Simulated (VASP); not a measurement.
The system is YCu.

```
Y Cu
1.0
     3.45812    0.00000    0.00000
     0.00000    3.45812    0.00000
     0.00000    0.00000    3.45812
Y Cu
1 1
Direct
  0.00000 0.00000 0.00000
  0.50000 0.50000 0.50000
```

The cell comes from a database or a generator and needn't be the stable form of this composition.

```yaml
Program: VASP 6.6.1
Task: relaxation of cell and atoms
Functional: PBEsol
Dispersion: D3(BJ)
Potentials_or_basis: VASP PAW PBE potentials, release 64 (Y_sv, Cu)
Cutoff: 600 eV
k_mesh: 8 × 8 × 8
Occupations: fermi-dirac, width 0.05 eV
Spin: no spin polarisation
```

At the start: pressure -5.9 GPa; volume 20.68 Å³/atom.

Question: Where does the relaxation end?

Answer: Over 3 steps the energy falls by 29.7 meV/atom and the volume is 19.12 Å³/atom (-7.5 %); space group Pm-3m (No. 221, to 0.05 Å).

The path:
```tsv
step	energy change (eV)	largest force (eV/Å)	pressure (GPa)	volume (Å³)
1	0.0000	0.0000	-5.87	41.35
2	-0.0482	0.0000	2.98	36.98
3	-0.0595	0.0000	-0.07	38.25
```

Final structure:
```
Y Cu
1.0
     3.36930    0.00000    0.00000
     0.00000    3.36930    0.00000
     0.00000    0.00000    3.36930
Y Cu
1 1
Direct
  0.00000 0.00000 0.00000
  0.50000 0.50000 0.50000
```

Caveat: the PAW data sets were made with another functional, which shifts forces and pressure a little; pairwise dispersion overbinds metals, which lowers pressure and volume.

Time and hardware: the PBEsol+D3(BJ) cell relaxation behind this (2 atoms in its input) needed 78 s of wall time on one MPI rank of Intel Xeon Platinum 8488C (Sapphire Rapids). Command: `mpirun -np 1 vasp_std > vasp.out`. The host was shared with other jobs.
